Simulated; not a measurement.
# NMR crystallography of Ge with Gd replacing Ge: given against relaxed positions

Start: a supercell of Ge (diamond type, Fd-3m) built from a COD entry, with all atoms left at the host's positions.

```cif
data_GdGe53
_symmetry_space_group_name_H-M 'F-43m'
_symmetry_Int_Tables_number 216
_cell_length_a 16.9735
_cell_length_b 16.9735
_cell_length_c 16.9735
_cell_angle_alpha 90.000
_cell_angle_beta 90.000
_cell_angle_gamma 90.000
loop_
_atom_site_label
_atom_site_type_symbol
_atom_site_symmetry_multiplicity
_atom_site_Wyckoff_symbol
_atom_site_fract_x
_atom_site_fract_y
_atom_site_fract_z
Gd Gd 4 a 0.0000 0.0000 0.0000
Ge2 Ge 48 h 0.1667 0.0000 0.1667
Ge5 Ge 16 e 0.3333 0.8333 0.1667
Ge9 Ge 16 e 0.6667 0.6667 0.3333
Ge15 Ge 24 f 0.5000 0.6667 0.5000
Ge28 Ge 16 e 0.0833 0.9167 0.0833
Ge29 Ge 24 g 0.2500 0.9167 0.2500
Ge33 Ge 48 h 0.5833 0.7500 0.4167
Ge41 Ge 16 e 0.4167 0.5833 0.4167
Ge54 Ge 4 c 0.7500 0.2500 0.7500
```

One atom of each set is listed; the run and its k-mesh use a cell of 54 atoms with edges of 12.00, 12.00, 12.00 Å.

Method: Kohn–Sham DFT, PBE, plane waves and PAW, scalar-relativistic, collinear spin, 420 eV cutoff, Γ-centred 2×2×2 k-points, Fermi–Dirac smearing 0.01 eV, cell charge -1. Start moments as typed (μB): 7 on each Gd, none on the rest.

The largest force at the start is 3.3 eV/Å. Relaxing the ions at fixed cell moves them by 0.243 Å at most (atom 28, Ge) and 0.068 Å rms.

| site | moved (Å) | first shell before | first shell after | V_zz before (10²¹ V/m²) | η before |
| --- | --- | --- | --- | --- | --- |
| Gd | 0.000 | 4 Ge at 2.45 Å | 4 Ge at 2.69 Å | 0.00 | – |
| Ge2 | 0.033 | 4 Ge at 2.45 Å | 4 Ge at 2.40–2.45 Å | -0.96 | 0.16 |
| Ge5 | 0.006 | 4 Ge at 2.45 Å | 4 Ge at 2.45 Å | 0.42 | 0.00 |
| Ge9 | 0.001 | 4 Ge at 2.45 Å | 4 Ge at 2.45 Å | 0.26 | 0.00 |
| Ge15 | 0.001 | 4 Ge at 2.45 Å | 4 Ge at 2.45 Å | 0.17 | 0.62 |
| Ge28 | 0.243 | 1 Gd at 2.45 Å, 3 Ge at 2.45 Å | 3 Ge at 2.40 Å, 1 Gd at 2.69 Å | -13.70 | 0.00 |
| Ge29 | 0.010 | 4 Ge at 2.45 Å | 4 Ge at 2.41–2.45 Å | -0.97 | 0.27 |
| Ge33 | 0.004 | 4 Ge at 2.45 Å | 4 Ge at 2.45 Å | 0.43 | 0.69 |
| Ge41 | 0.005 | 4 Ge at 2.45 Å | 4 Ge at 2.45 Å | -0.13 | 0.00 |

Q: What are V_zz and η after the relaxation?

A: 

| site | V_zz after | η after | change of V_zz |
| --- | --- | --- | --- |
| Gd | 0.00 | – | 0.00 |
| Ge2 | 1.36 | 0.30 | – |
| Ge5 | 0.26 | 0.00 | -0.16 |
| Ge9 | 0.13 | 0.00 | -0.13 |
| Ge15 | 0.11 | 0.98 | -0.06 |
| Ge28 | -13.76 | 0.00 | -0.06 |
| Ge29 | 1.14 | 0.68 | – |
| Ge33 | 0.12 | 0.27 | – |
| Ge41 | -0.28 | 0.00 | -0.15 |

The largest change of V_zz along a kept axis is on Ge5, from 0.42 to 0.26. The whole tensor moves most on Ge2, by 0.92 along its most changed direction. Where |V_zz| stays above 0.1 and the axes keep their order, η moves most on Ge15, from 0.62 to 0.98. On Ge29, Ge2, Ge33 the largest principal value lies along another axis in the second run, so the two V_zz can't be compared directly. Other sites without a gradient aren't listed. The electronic state changes along with the positions (the gap closes), so the changes aren't those of geometry alone.

The defect repeats with the cell of 54 atoms, so it feels its images: sites between two images don't show the values beside a lone defect, and zeros or small values of η there can come from the images' arrangement. A uniform background compensates the cell's charge. Without spin–orbit coupling the gradients at and beside Gd can be off by some per cent, at some sites by far more. The cell keeps the host's lattice, and with the defect in it the PBE pressure is 5 GPa (in a charged cell this depends on the convention for the mean potential).
Before: The gap on the mesh is only 0.17 eV, so the electronic state itself may be unsound. With a gap of 0.2 eV on this mesh, small gradients can still move by 0.1 × 10²¹ V/m² or more as the k-mesh gets denser. The neighbours have not yet relaxed around the defect (largest force 3.3 eV/Å), so the values at and beside it are those of a strained start, not of the defect in a real crystal.
After: The relaxation keeps the site symmetry -43m of the start, so the impurity can't leave its site; a distortion that would localise the partly filled state isn't explored. The defect cell has no gap above 0.1 eV on its mesh, so the values can hang on the smearing and the k-mesh.

Of two timed runs behind this (inputs of 54 atoms), the shorter needed 4.3 min of wall time and the longer 11 min, on 4 threads of Arm Neoverse V1. Launch command: `dft run input.yaml --threads 4 --pin off --max-ram 10240MiB --backend cpu --events-out ev --progress --plain --runs-dir out`. The machines were shared, and the program was a development build.
